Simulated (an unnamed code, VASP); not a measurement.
One calculation of HgSe, two programs

File INCAR:

```
ALGO = Fast
EDIFF = 1E-6
ENCUT = 520
ISIF = 2
ISMEAR = 0
LASPH = T
LCHARG = T
LELF = T
LREAL = F
LVHAR = T
LWAVE = F
NBANDS = 16
NELM = 100
PREC = Accurate
SIGMA = 0.15
```

Contents of KPOINTS:

```
k-points
0
Gamma
  14 14 14
```

File POSCAR:

```
HgSe
1.0
    0.0000000000      2.7593814000      2.9046120000
    2.7593814000      0.0000000000      2.9046120000
    2.7593814000      2.7593814000      0.0000000000
Hg Se
1 1
Direct
    0.0000000000      0.0000000000      0.0000000000
    0.5000000000      0.5000000000      0.5000000000
```

Input for the unnamed code:

```yaml
crystal:
  lattice:
    - [0.0, 2.7593814, 2.904612]
    - [2.7593814, 0.0, 2.904612]
    - [2.7593814, 2.7593814, 0.0]
  atoms:
    - { symbol: Hg, position: [0.0, 0.0, 0.0] }
    - { symbol: Se, position: [0.5, 0.5, 0.5] }
basis:
  ecutwfc: 420
kpoints:
  mp_grid: { grid: [14, 14, 14] }
hamiltonian:
  xc: lda
scf:
  occupations: { method: gaussian, width: 0.15 }
output:
  forces: true
  stress: true
  eigenvalues: true
```

Change from the starting cell: strain -0.050 along x and y, +0.000 along z, atoms carried along.

Alike in both runs: task single point; functional LDA; k mesh 14 × 14 × 14; occupations gaussian, width 0.15 eV; no spin polarisation.

```csv
,VASP,unnamed code
version,VASP 6.6.1,unnamed code
potentials or method,"VASP PAW LDA potentials, release 64 (Hg, Se)","scalar-relativistic, plane waves, PAW"
plane-wave cutoff (eV),520,420
valence electrons in the cell,18,36
```

```tsv
	VASP	unnamed code	unnamed code less VASP
gap on the k mesh at the Fermi level (eV)	none	none	-
pressure (GPa)	1.0	0.3	-0.74
largest component of the traceless stress (GPa)	1.92	1.69	-0.225
```

A gap of «none» marks a metal or a gap that the smearing closes. The two sets of potentials don't hold the same shells in valence.

The runs have no spin-orbit coupling, so splittings on Hg are missing.
